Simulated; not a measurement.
**InGaP$_{2}$: a faulty run and its cure**

The input below was meant for crystalline InGaP$_{2}$, with r2SCAN, plane waves and PAW.

```yaml
crystal:
  lattice:
    - [2.0273717651, 1.1705036343, 6.6343427726]
    - [-2.0273717651, 1.1705036343, 6.6343427726]
    - [0.0, -2.3410072687, 6.6343427726]
  atoms:
    - { symbol: In, position: [0.500247, 0.500247, 0.500247] }
    - { symbol: Ga, position: [0.000219, 0.000219, 0.000219] }
    - { symbol: P, position: [0.119575, 0.119575, 0.119575], spin: 2.0 }
    - { symbol: P, position: [0.629958, 0.629958, 0.629958] }
basis:
  ecutwfc: 500
kpoints:
  mp_grid: { grid: [12, 12, 12] }
hamiltonian:
  xc: r2scan
scf:
  occupations: { method: gaussian, width: 0.02 }
output:
  forces: true
  stress: true
  eigenvalues: true
  populations: true
magnetization:
  spin_polarized: false
```

Command:

```bash
dft run input.yaml --threads 1 --pin off --max-ram 2560MiB --backend cpu --events-out ev --progress --plain --runs-dir out
```

The program printed:

```text
Error: inconsistent input (magnetization.spin_polarized): false but per-atom `spin:`, `per_species`, `initial_magnetization`, `magnetic_field`, or `spin_locking` is set
```

Problem. What is wrong, and how is it cured?

Solution. The fault is starting moments without spin polarisation. Moments need two spin channels. The cure is the moments removed, as this run is meant to be without spin (a magnetic crystal would need spin polarisation switched on instead).

The change to the input:

```diff
 crystal:
   atoms:
-    - { symbol: P, position: [0.119575, 0.119575, 0.119575], spin: 2.0 }
+    - { symbol: P, position: [0.119575, 0.119575, 0.119575] }
-magnetization:
-  spin_polarized: false
```

With the mended input the run converges and gives a pressure of -1.94 GPa, a largest force of 0.049 eV/Å, a gap on the mesh of 0.95 eV.

The mended run took 91 s on 1 thread of Oxide Virtual Turin-like Processor (Zen 5), with other jobs on the host, peak memory 0.84 GiB.